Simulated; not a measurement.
# Fe3Ge (Fm-3m): further runs

One crystal, Fe3Ge, is run at these levels: r2SCAN, PBEsol; tasks: single point, equation of state, band structure.

All numbers are computed with an electronic-structure code; they aren't measurements. Logs are shortened: lines on timing, memory, paths and dates and some standing lists are left out, and cuts for length are marked.

## 1. The crystal as given

It takes space group Fm-3m (No. 225, cubic). Conventional cell: a = 5.751 Å, b = 5.751 Å, c = 5.751 Å, α = 90.00°, β = 90.00°, γ = 90.00°. Around Ge (site symmetry m-3m) lie 8 Fe at 2.49 Å. Fe (site symmetry -43m) has 4 Ge at 2.49 Å and 4 Fe at 2.49 Å as nearest neighbours. Around Fe (site symmetry m-3m) lie 8 Fe at 2.49 Å.

The cell comes from a database or a generator and needn't be the stable form of this composition.

## 2. Single point, r2SCAN, collinear spin, ferromagnetic start, 11.18 Å³/atom (volume scaled by 0.94)

Contents of input.yaml:

```yaml
crystal:
  lattice:
    - [0.0, 2.8168835416, 2.8168835416]
    - [2.8168835416, 0.0, 2.8168835416]
    - [2.8168835416, 2.8168835416, 0.0]
  atoms:
    - { symbol: Ge, position: [0.0, 0.0, 0.0] }
    - { symbol: Fe, position: [0.75, 0.75, 0.75], spin: 3.0 }
    - { symbol: Fe, position: [0.25, 0.25, 0.25], spin: 3.0 }
    - { symbol: Fe, position: [0.5, 0.5, 0.5], spin: 3.0 }
hamiltonian:
  xc: r2scan
  pseudopotentials: { kind: paw }
magnetization:
  spin_polarized: true
kpoints:
  mp_grid: { grid: [8, 8, 8] }
scf:
  occupations: { method: fermi_dirac, width: 0.05 }
output:
  forces: true
  stress: true
  eigenvalues: true
  write_density: true
  write_potential: true
  elf: true
  volumetric_format: npy
```

Potentials or basis: built-in PAW.

On the command line:

```console
$ dft run input.yaml --threads 2 --pin off --max-ram 5632MiB --backend cpu --events-out ev --progress --plain --runs-dir out
```

Log:

```text
Warning: RAYON_NUM_THREADS=2 ignored (pool sized by the plan → 2); use --threads N
Engine: dft, aarch64-unknown-linux-gnu
Pseudopotentials: kind: paw
Pseudopotential: Ge, paw, valence charge 14, recommended cutoff 500 eV (meta_gga), Ge.paw
Pseudopotential: Fe, paw, valence charge 16, recommended cutoff 500 eV (meta_gga), Fe.paw
Functional definition: r2SCAN
  parameter k0 = 0.174
  parameter k1 = 0.065
  parameter a1 = 4.9479
  exchange = r2scan_x(k0 = k0, k1 = k1, a1 = a1)
  correlation = r2scan_c
Crystal: 4 atoms, lattice volume = 44.703 Å³
Basis set: ecut = 500 eV, 1139 PW (Γ), exchange–correlation on 120×120×120 points (64 copies of the dense FFT grid, shifted against one another)
Bands: 43, of which v1, the nominal top of the filled ones, is band 31 counted from 1 (30 counted from 0)
Symmetry: 48 space group operations
Space group: Fm-3m (ITA 225), of the structure as read, at distance tolerance 3.5e-5 Å
Magnetic group: BNS 225.116 (UNI 1618), of the structure as read, at distance tolerance 3.5e-5 Å
k-points: 29 of 512
Non-local potential: Ge, projectors of the file, l = 0: 2, l = 1: 2, l = 2: 3, l = 3: 1
Non-local potential: Fe, projectors of the file, l = 0: 3, l = 1: 2, l = 2: 3, l = 3: 1
PAW form: soft (Blöchl's): semilocal exchange-correlation on the pseudo side does not see the compensation charge
PAW frozen core: Ge, regenerated for the run's functional (the file was generated under x = pbe(κ = 0.804, μ = 0.2195149727645171), c = pbe(β = 0.06672455060314922))
PAW frozen core: Fe, regenerated for the run's functional (the file was generated under x = pbe(κ = 0.804, μ = 0.2195149727645171), c = pbe(β = 0.06672455060314922))
PAW one-centre angular grid: Ge, 590 points (default); XC on 160 Gauss nodes
PAW one-centre angular grid: Fe, 590 points (default); XC on 160 Gauss nodes
Initial density: superposition of atomic densities (chi_scale 0.1, normalization cell)
Starting moments: Σ|m| = 9 μB on 3 of 4 sites
Initial wavefunctions: pseudopotential atomic-orbital guess
Functional: x = r2scan, c = r2scan; τ floored in thin density (d = 2e-4 eV/Å³)
SCF iter   1: F=—  HF=-17757.530809 eV  |F-HF|=—  |Δ(HF+E_count)|=         —  Δρ=5.75e-2 (↑3.43e-2 ↓5.75e-2)  dr2=1.97e0  dr2_τ=2.57e-2  dr2_m=2.01e-1  M=7.950 μB ∫|m|=8.308 μB  β_m=1.00  ethr=3.10e-3  ⟨swp⟩=5.4  Hψ=8656  notcnv=0  defer=2
Mixer restart at iter 1: flushing history
preconditioner: auto → Kerker (q_TF=auto, 2.881 Å⁻¹)  [metal: Δε(μ)=0.028 eV  Ē_g=15.326 eV  σ=0.050 eV  W_gap=0.14  n_scr=14 (ndim 8)  ℏωp=34.2 eV  f_vac=0.000  D(μ)=2.99/eV (n_scr^D=26)]
spin=Collinear: Kerker preconditioning applied to the charge; magnetization (m = ρ↑ − ρ↓) channel mixes plain (no charge-response kernel on spin).
SCF iter   2: F=—  HF=-17758.015179 eV  |F-HF|=—  |Δ(HF+E_count)|=   4.84e-1  Δρ=2.12e-2 (↑1.37e-2 ↓2.12e-2)  dr2=3.47e-1  dr2_τ=7.28e-3  dr2_m=1.67e-2  M=7.631 μB ∫|m|=8.314 μB  β_m=1.00  ethr=3.10e-3  ⟨swp⟩=2.3  Hψ=4110  notcnv=0  defer=200  κ⁻¹=1.0e0(r=1)
SCF iter   3: F=—  HF=-17759.091117 eV  |F-HF|=—  |Δ(HF+E_count)|=    1.08e0  Δρ=1.32e-2 (↑1.07e-2 ↓1.32e-2)  dr2=2.26e-1  dr2_τ=1.03e-3  dr2_m=6.20e-3  M=7.419 μB ∫|m|=8.227 μB  β_m=1.00  ethr=5.60e-4  ⟨swp⟩=2.3  Hψ=3387  notcnv=0  defer=203  κ⁻¹=3.1e-2(r=2)
SCF iter   4: F=—  HF=-17759.788347 eV  |F-HF|=—  |Δ(HF+E_count)|=         —  Δρ=2.05e-2 (↑1.45e-2 ↓2.05e-2)  dr2=1.97e-1  dr2_τ=1.99e-3  dr2_m=9.13e-2  M=7.045 μB ∫|m|=7.844 μB  β_m=1.00  ethr=3.64e-4  ⟨swp⟩=2.6  Hψ=3218  notcnv=0  defer=203
Mixer restart at iter 4: flushing history
SCF iter   5: F=—  HF=-17760.026972 eV  |F-HF|=—  |Δ(HF+E_count)|=         —  Δρ=1.24e-2 (↑8.33e-3 ↓1.24e-2)  dr2=2.38e-1  dr2_τ=6.98e-4  dr2_m=6.62e-3  M=6.949 μB ∫|m|=7.755 μB  β_m=1.00  ethr=3.17e-4  ⟨swp⟩=2.3  Hψ=3190  notcnv=0  defer=203
Mixer restart at iter 5: flushing history
SCF iter   6: F=—  HF=-17760.262312 eV  |F-HF|=—  |Δ(HF+E_count)|=   2.35e-1  Δρ=9.78e-3 (↑7.01e-3 ↓9.78e-3)  dr2=1.71e-1  dr2_τ=3.73e-4  dr2_m=3.21e-3  M=6.901 μB ∫|m|=7.698 μB  β_m=1.00  ethr=3.17e-4  ⟨swp⟩=2.2  Hψ=3122  notcnv=0  defer=205  κ⁻¹=1.0e0(r=1)
SCF iter   7: F=—  HF=-17760.474478 eV  |F-HF|=—  |Δ(HF+E_count)|=   2.12e-1  Δρ=3.43e-3 (↑3.02e-3 ↓3.43e-3)  dr2=1.26e-2  dr2_τ=1.92e-4  dr2_m=2.23e-4  M=6.669 μB ∫|m|=7.433 μB  β_m=1.00  ethr=2.76e-4  ⟨swp⟩=3.2  Hψ=4833  notcnv=0  defer=195  κ⁻¹=2.3e-3(r=2)
SCF iter   8: F=—  HF=-17760.486312 eV  |F-HF|=—  |Δ(HF+E_count)|=   1.18e-2  Δρ=2.63e-3 (↑2.26e-3 ↓2.63e-3)  dr2=4.56e-3  dr2_τ=9.36e-5  dr2_m=9.80e-5  M=6.656 μB ∫|m|=7.418 μB  β_m=1.00  ethr=2.03e-5  ⟨swp⟩=2.3  Hψ=5103  notcnv=0  defer=193  κ⁻¹=2.1e-3(r=3)
SCF iter   9: F=—  HF=-17760.541659 eV  |F-HF|=—  |Δ(HF+E_count)|=   5.53e-2  Δρ=1.60e-3 (↑1.29e-3 ↓1.60e-3)  dr2=1.94e-3  dr2_τ=2.28e-5  dr2_m=3.24e-5  M=6.692 μB ∫|m|=7.455 μB  β_m=1.00  ethr=7.35e-6  ⟨swp⟩=2.6  Hψ=4970  notcnv=0  defer=193  κ⁻¹=1.3e-3(r=4)
SCF iter  10: F=—  HF=-17760.543552 eV  |F-HF|=—  |Δ(HF+E_count)|=   1.89e-3  Δρ=1.19e-3 (↑1.01e-3 ↓1.19e-3)  dr2=1.09e-3  dr2_τ=1.92e-5  dr2_m=6.11e-6  M=6.703 μB ∫|m|=7.466 μB  β_m=1.00  ethr=3.13e-6  ⟨swp⟩=1.1  Hψ=2499  notcnv=0  defer=193  κ⁻¹=3.9e-4(r=5)
SCF iter  11: F=—  HF=-17760.545421 eV  |F-HF|=—  |Δ(HF+E_count)|=   1.87e-3  Δρ=2.75e-4 (↑1.78e-4 ↓2.75e-4)  dr2=4.35e-5  dr2_τ=1.78e-6  dr2_m=2.49e-6  M=6.717 μB ∫|m|=7.477 μB  β_m=1.00  ethr=1.75e-6  ⟨swp⟩=2.5  Hψ=4670  notcnv=0  defer=193  κ⁻¹=5.2e-5(r=6)
SCF iter  12: F=—  HF=-17760.545438 eV  |F-HF|=—  |Δ(HF+E_count)|=   1.70e-5  Δρ=1.25e-4 (↑1.12e-4 ↓1.25e-4)  dr2=1.32e-5  dr2_τ=3.11e-7  dr2_m=1.08e-7  M=6.716 μB ∫|m|=7.477 μB  β_m=1.00  ethr=7.01e-8  ⟨swp⟩=2.0  Hψ=3572  notcnv=0  defer=193  κ⁻¹=3.9e-5(r=7)
SCF iter  13: F=—  HF=-17760.545457 eV  |F-HF|=—  |Δ(HF+E_count)|=   1.95e-5  Δρ=1.01e-4 (↑9.82e-5 ↓1.01e-4)  dr2=6.95e-6  dr2_τ=1.33e-7  dr2_m=4.45e-8  M=6.718 μB ∫|m|=7.478 μB  β_m=1.00  ethr=2.13e-8  ⟨swp⟩=2.1  Hψ=3936  notcnv=0  defer=193  κ⁻¹=4.7e-6(r=8)
SCF iter  14: F=—  HF=-17760.545469 eV  |F-HF|=—  |Δ(HF+E_count)|=   1.19e-5  Δρ=3.93e-5 (↑2.42e-5 ↓3.93e-5)  dr2=9.77e-7  dr2_τ=9.94e-9  dr2_m=1.06e-7  M=6.717 μB ∫|m|=7.478 μB  β_m=1.00  ethr=1.12e-8  ⟨swp⟩=2.0  Hψ=4317  notcnv=0  defer=193  κ⁻¹=6.6e-7(r=8)
SCF iter  15: F=—  HF=-17760.545469 eV  |F-HF|=—  |Δ(HF+E_count)|=   2.31e-7  Δρ=2.01e-5 (↑2.01e-5 ↓1.80e-5)  dr2=2.68e-7  dr2_τ=3.70e-9  dr2_m=7.26e-9  M=6.718 μB ∫|m|=7.479 μB  β_m=1.00  ethr=1.58e-9  ⟨swp⟩=2.0  Hψ=4020  notcnv=0  defer=193  κ⁻¹=4.8e-6(r=8)
SCF iter  16: F=—  HF=-17760.545469 eV  |F-HF|=—  |Δ(HF+E_count)|=   9.36e-8  Δρ=1.52e-5 (↑1.52e-5 ↓1.42e-5)  dr2=1.62e-7  dr2_τ=2.51e-9  dr2_m=7.28e-10  M=6.718 μB ∫|m|=7.479 μB  β_m=1.00  ethr=4.32e-10  ⟨swp⟩=2.1  Hψ=3798  notcnv=0  defer=193  κ⁻¹=1.4e-6(r=8)
SCF iter  17: F=—  HF=-17760.545469 eV  |F-HF|=—  |Δ(HF+E_count)|=   1.75e-7  Δρ=7.04e-6 (↑7.04e-6 ↓5.37e-6)  dr2=2.31e-8  dr2_τ=4.46e-10  dr2_m=2.43e-9  M=6.718 μB ∫|m|=7.479 μB  β_m=1.00  ethr=2.61e-10  ⟨swp⟩=2.0  Hψ=4294  notcnv=0  defer=193  κ⁻¹=2.9e-6(r=8)
SCF iter  18: F=—  HF=-17760.545469 eV  |F-HF|=—  |Δ(HF+E_count)|=   5.79e-8  Δρ=3.88e-6 (↑2.02e-6 ↓3.88e-6)  dr2=6.89e-9  dr2_τ=9.90e-11  dr2_m=8.86e-10  M=6.718 μB ∫|m|=7.479 μB  β_m=1.00  ethr=3.73e-11  ⟨swp⟩=2.3  Hψ=4364  notcnv=0  defer=193  κ⁻¹=9.4e-7(r=8)
SCF iter  19: F=-17760.545469 eV  HF=-17760.545469 eV  |F-HF|=3.99e-8  |Δ(HF+E_count)|=   2.30e-8  Δρ=7.20e-6 (↑3.08e-6 ↓7.20e-6)  dr2=4.82e-8  dr2_τ=1.99e-10  dr2_m=1.97e-9  M=6.718 μB ∫|m|=7.479 μB  ethr=1.11e-11  ⟨swp⟩=10.4  Hψ=15468  notcnv=0
SCF 1 converged in 19 iterations: F = -17760.545469 eV  dr2 = 4.82e-8
this state was not tested for a lower state beside it, because the mixer in use, unlike msr1, does not test its closes by its own steps (another_mixer; see scf.mixing.algorithm and scf.lower_state_search)
SCF converged after 19 iterations
Magnetization: 6.7180 μB (34.3590 up, 27.6410 down)
Absolute magnetization: 7.4799 μB (∫|ρ↑−ρ↓|, with the PAW one-centre terms)
Spin contamination: 0.2016 ħ² per cell (⟨S²⟩ above its minimum at these occupations)
Per-site moments (μB) at R_I (Å): [(-0.06334092095137431, 1.00629074144275), (2.1974040548062725, 1.00629074144275), (2.1974040548062725, 1.0062907414427504), (2.6481697191515483, 1.0062907414427502)]
Free energy (F): -17760.545469 eV
Harris-Foulkes:  -17760.545469 eV  (|F-HF|=3.99e-8)
Internal energy: -17760.523153 eV  (E = F + TS)
E sigma→0 (E₀):  -17760.534311 eV
Entropy (-TS):   -0.022316 eV (-5.579 meV/atom)
Fermi energy:    19.565393 eV
--- Per-component energies (eV) ---
  E_band       = -669.461027
  E_kinetic    = 1174.555311
  E_local      = -7866.318492  (includes V_loc(G=0)·N_el)
  E_nonlocal   = 1090.635170
  E_hartree    = 3383.047298
  E_xc         = -412.681531
  E_vxc        = -578.482284  (∫ρ·V_xc dr)
  E_paw        = -6174.727884  (= ΣΔE_a)
  E_vpaw       = -1296.615448  (= ΣTr[D̂ρ^β])
  E_aug_tail   = 0.000812  (compensation charges beyond the density's cutoff)
  E_vtau       = 40.671772  (kinetic-family band-sum trace: ∫τ·v_τ [+ j·A + Jᵃ·Aᵃ] dr)
  E_ewald      = -8953.079646
  E_core_change = -1.954191  (= ΣΔE_core)
  E_smearing   = -0.022316  (= −TS)
  E_closure    = 0.000000  (closes the sum)
  Σ components = -17760.545469   (vs F -17760.545469, Δ=0.00e0)
--- Forces (eV/Å), atoms counted from 1 ---
  atom   1  Ge    -0.00000000     0.00000000    -0.00000000
  atom   2  Fe    -0.00000000    -0.00000000     0.00000000
  atom   3  Fe    -0.00000000    -0.00000000     0.00000000
  atom   4  Fe     0.00000000    -0.00000000    -0.00000000
  max |Σ_I F_I| component: 1.62e-17 eV/Å
--- Stress (GPa, compression-positive) ---
       11.585481       0.000000      -0.000000
        0.000000      11.585481       0.000000
       -0.000000       0.000000      11.585481
  P = ⅓ Tr σ = 11.5855 GPa (115.855 kbar)
--- Band table (eV; the first three rows and the last of 58) ---
  k-point 0 ↑: bands = ["-72.7445", "-72.2071", "-72.1944", "-37.4769", "-37.4769", "-37.4769", "-36.9653", "-36.9653", "-36.9653", "-36.8834", "-36.8834", "-36.8834", "-5.7919", "-5.7919", "-5.7919", "-5.7583", "-5.7583", "6.6464", "14.3471", "14.3471", "14.3972", "14.3972", "14.3972", "15.8862", "15.8862", "15.8862", "17.5283", "17.5283", "18.0282", "18.0282", "18.0282", "18.1437", "18.1437", "22.4118", "23.4511", "23.4511", "23.4511", "25.5293", "25.5293", "25.5293", "28.4520", "28.4520", "28.4520"]
  k-point 1 ↑: bands = ["-72.7439", "-72.2069", "-72.1951", "-37.4786", "-37.4786", "-37.4772", "-36.9618", "-36.9618", "-36.9581", "-36.8910", "-36.8853", "-36.8853", "-5.7924", "-5.7915", "-5.7915", "-5.7578", "-5.7578", "6.8629", "14.0964", "14.0964", "14.1717", "14.7988", "14.7988", "15.8582", "15.8587", "15.8587", "17.5018", "17.5018", "17.7354", "17.8118", "17.8118", "18.2303", "18.2303", "21.7730", "23.2487", "23.2487", "23.4469", "25.5661", "25.6470", "25.6470", "28.3182", "28.3182", "28.9414"]
  k-point 2 ↑: bands = ["-72.7425", "-72.2064", "-72.1970", "-37.4826", "-37.4826", "-37.4772", "-36.9527", "-36.9527", "-36.9413", "-36.9096", "-36.8906", "-36.8906", "-5.7934", "-5.7906", "-5.7906", "-5.7565", "-5.7565", "7.4743", "13.5248", "13.9851", "13.9851", "15.2692", "15.2692", "15.6503", "15.8369", "15.8369", "17.3275", "17.3405", "17.3405", "17.5812", "17.5812", "18.2134", "18.2134", "20.4404", "22.9533", "22.9533", "23.1376", "25.2751", "25.2751", "26.6788", "29.0550", "29.0550", "29.4730"]
  k-point 28 ↓: bands = ["-68.8750", "-68.8750", "-68.6098", "-33.7878", "-33.7032", "-33.7032", "-33.6947", "-33.5948", "-33.5947", "-33.3303", "-33.3303", "-33.2954", "-5.8004", "-5.8004", "-5.7922", "-5.7831", "-5.7764", "9.3481", "13.4443", "13.4443", "14.5026", "16.8817", "17.7891", "17.7891", "18.1364", "18.9425", "19.0030", "19.0030", "20.0182", "20.9016", "20.9016", "21.4373", "21.4643", "21.7406", "21.9886", "21.9886", "26.4999", "27.9884", "28.7857", "28.7857", "33.3878", "33.3878", "34.6763"]
```

Wall time 17 s (2 threads of Arm Neoverse V2, shared host); peak memory 0.55 GiB.

What came out:

* Free energy: -17760.5455 eV
* Pressure: 11.6 GPa
* Band gap on the k mesh: none (metal or under the smearing width)
* Net moment: 6.72 μB per cell
* Absolute moment: 7.48 μB per cell
* Site moments: Ge -0.06; Fe +2.20, +2.65 μB

Caveat: the magnetic or orbital state may not be the lowest; the PAW data sets come from PBE, with cores solved anew for the run's functional, which leaves a small shift of forces and pressure.

## 3. Single point, r2SCAN, collinear spin, ferromagnetic start, 11.41 Å³/atom (volume scaled by 0.96)

Edit input.yaml of step 2 so:

```diff
@@ -2,5 +2,5 @@
   lattice:
-    - [0.0, 2.8168835416, 2.8168835416]
-    - [2.8168835416, 0.0, 2.8168835416]
-    - [2.8168835416, 2.8168835416, 0.0]
+    - [0.0, 2.8367214032, 2.8367214032]
+    - [2.8367214032, 0.0, 2.8367214032]
+    - [2.8367214032, 2.8367214032, 0.0]
   atoms:
@@ -23,5 +23 @@
   eigenvalues: true
-  write_density: true
-  write_potential: true
-  elf: true
-  volumetric_format: npy
```

Potentials or basis: built-in PAW.

On the command line:

```console
$ dft run input.yaml --threads 2 --pin off --max-ram 5632MiB --backend cpu --events-out ev --progress --plain --runs-dir out
```

Wall time 17 s (2 threads of Arm Neoverse V2, shared host); peak memory 0.55 GiB.

Results (log left out):

```yaml
Free_energy: -17760.6018 eV
Pressure: 7.4 GPa
Band_gap_on_the_k_mesh: none (metal or under the smearing width)
Net_moment: 6.89 μB per cell
Absolute_moment: 7.66 μB per cell
Site_moments: Ge -0.06; Fe +2.28, +2.66 μB
```

Caveat: the magnetic or orbital state may not be the lowest; the PAW data sets come from PBE, with cores solved anew for the run's functional, which leaves a small shift of forces and pressure.

(Continued in part 2 of 2.)
